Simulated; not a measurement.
Relaxing MgCdTe$_{2}$

The calculation used DFT PBE, scalar-relativistic, plane waves, PAW. Settings: 420 eV cutoff, 6×6×4 k-mesh, Gaussian smearing of 0.02 eV, no spin polarisation.

What was changed: biaxial strain in the a-b plane, c and atoms relaxed: +2.0 %.

Command:

```bash
dft run input.yaml --threads 1 --pin off --max-ram 2560MiB --backend cpu --events-out ev --progress --plain --runs-dir out
```

Input:

```yaml
crystal:
  lattice:
    - [4.7424395039, 0.0, 0.0]
    - [0.0, 4.7424395039, 0.0]
    - [0.0, 0.0, 6.4598361104]
  atoms:
    - { symbol: Mg, position: [0.5, 0.5, 0.5] }
    - { symbol: Cd, position: [0.0, 0.0, 0.0] }
    - { symbol: Te, position: [0.0, 0.5, 0.2560916086] }
    - { symbol: Te, position: [0.5, 0.0, 0.7439083914] }
basis:
  ecutwfc: 420
kpoints:
  mp_grid: { grid: [6, 6, 4] }
hamiltonian:
  xc: pbe
scf:
  occupations: { method: gaussian, width: 0.02 }
output:
  forces: true
  stress: true
  eigenvalues: true
  write_density: true
  write_potential: true
  elf: true
  volumetric_format: npy
relax:
  adjacent_minimum: "off"
  f_tol: 0.008
  max_steps: 40
  cell: { stress_tol: 0.015, fix: [a, b, gamma] }
```

F is the free energy. Steps run on the plane waves of an earlier cell, but the last one, and at times one on the way, on a freshly chosen basis, so a repeated geometry can differ a little in energy. The held parts of the cell keep their stress, so P needn't end at zero.

Steps:

| step | F − F(1) (eV) | largest force component (eV/Å) | V (Å³/atom) | P (GPa) |
| --- | --- | --- | --- | --- |
| 1 | 0.0000 | 0.003 | 36.322 | -0.92 |
| 2 | -0.0041 | 0.009 | 35.876 | -0.55 |
| 3 | -0.0043 | 0.017 | 35.769 | -0.46 |
| 4 | -0.0043 | 0.003 | 35.763 | -0.45 |
| 5 | -0.0040 | 0.003 | 35.763 | -0.45 |

Relaxed structure:

```
CELL_PARAMETERS angstrom
4.74244 0.00000 0.00000
0.00000 4.74244 0.00000
0.00000 0.00000 6.36050
ATOMIC_POSITIONS crystal
Mg 0.50000 0.50000 0.50000
Cd 0.00000 0.00000 0.00000
Te 0.00000 0.50000 0.25652
Te 0.50000 0.00000 0.74348
```

It takes space group P-4m2 (No. 115, tetragonal). The conventional cell has a = 4.742 Å, b = 4.742 Å, c = 6.361 Å, α = 90.00°, β = 90.00°, γ = 90.00°. Mg (site symmetry -4m2) has 4 Te at 2.83 Å as nearest neighbours. Around Cd (site symmetry -4m2) lie 4 Te at 2.88 Å. Around Te (site symmetry 2mm) lie 2 Mg at 2.83 Å and 2 Cd at 2.88 Å.

The run converged. The run took 78 s on 1 thread of Arm Neoverse V2 (shared host), peak memory 0.5 GiB.